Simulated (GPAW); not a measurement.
Here is a GPAW 26.7.0 calculation.

run.py

```python
from ase import Atoms
from ase.dft.bandgap import bandgap
from ase.io import write
from ase.units import GPa
from gpaw import GPAW, PW

atoms = Atoms(['Si', 'Si', 'O', 'O', 'O', 'O'],
              cell=[[4.233169, 0.0, 0.0],
                    [0.0, 4.233169, 0.0],
                    [0.0, 0.0, 2.693495]],
              scaled_positions=[[0.0, 0.0, 0.0],
                                [0.5, 0.5, 0.5],
                                [0.806839, 0.193161, 0.5],
                                [0.306839, 0.306839, 0.0],
                                [0.193161, 0.806839, 0.5],
                                [0.693161, 0.693161, 0.0]],
              pbc=True)

calc = GPAW(mode=PW(800),
            xc='PBE',
            kpts={'size': (5, 5, 8), 'gamma': True},
            occupations={'name': 'fermi-dirac', 'width': 0.05},
            nbands=30,
            convergence={'density': 1e-05, 'energy': 1e-05},
            maxiter=150,
            txt='gpaw.txt')
atoms.calc = calc
energy = atoms.get_potential_energy()
forces = atoms.get_forces()
stress = atoms.get_stress()
calc.write('gs.gpw')
write('result.traj', atoms)
print(f'Energy: {energy:.6f} eV')
print('Forces (eV/A):')
print(forces.round(4))
print('Stress (GPa):', (stress / GPa).round(3))
print('Fermi level:', round(calc.get_fermi_level(), 4), 'eV')
print(f'Gap: {bandgap(calc)[0]:.4f} eV, direct: {bandgap(calc, direct=True)[0]:.4f} eV')

path = atoms.cell.bandpath('GXMGZRAZ,XR,MA', npoints=60, eps=1e-4)
bs_calc = calc.fixed_density(kpts=path, symmetry='off', nbands=44,
                             convergence={'bands': 'CBM+6.0', 'eigenstates': 1e-6}, txt='bands.txt')
bs = bs_calc.band_structure()
bs.write('bs.json')
print(f'Gap on the path: {bandgap(bs_calc)[0]:.4f} eV')
```

Potentials or basis: GPAW PAW data sets (gpaw-data 1.2.1), pw.

Command:

```sh
$ OMP_NUM_THREADS=1 python run.py
```

**Question.** Estimate the band gap on the k mesh.

**Answer.** 5.07 eV, direct.

**Question.** Predict the pressure.

**Answer.** 3.6 GPa.

Forces on the atoms (eV/Å):
```
Si   0.000  0.000  0.000
Si   0.000  0.000  0.000
O   -0.065  0.065  0.000
O   -0.065 -0.065  0.000
O    0.065 -0.065  0.000
O    0.065  0.065  0.000
```

A hybrid or GW would open this gap; PBE tends to underestimate it.

Cost: the PBE band structure behind this (6 atoms in its input) took 1.7 min of wall time on one thread of Arm Neoverse V2. The host was shared with other jobs, which can slow a run.
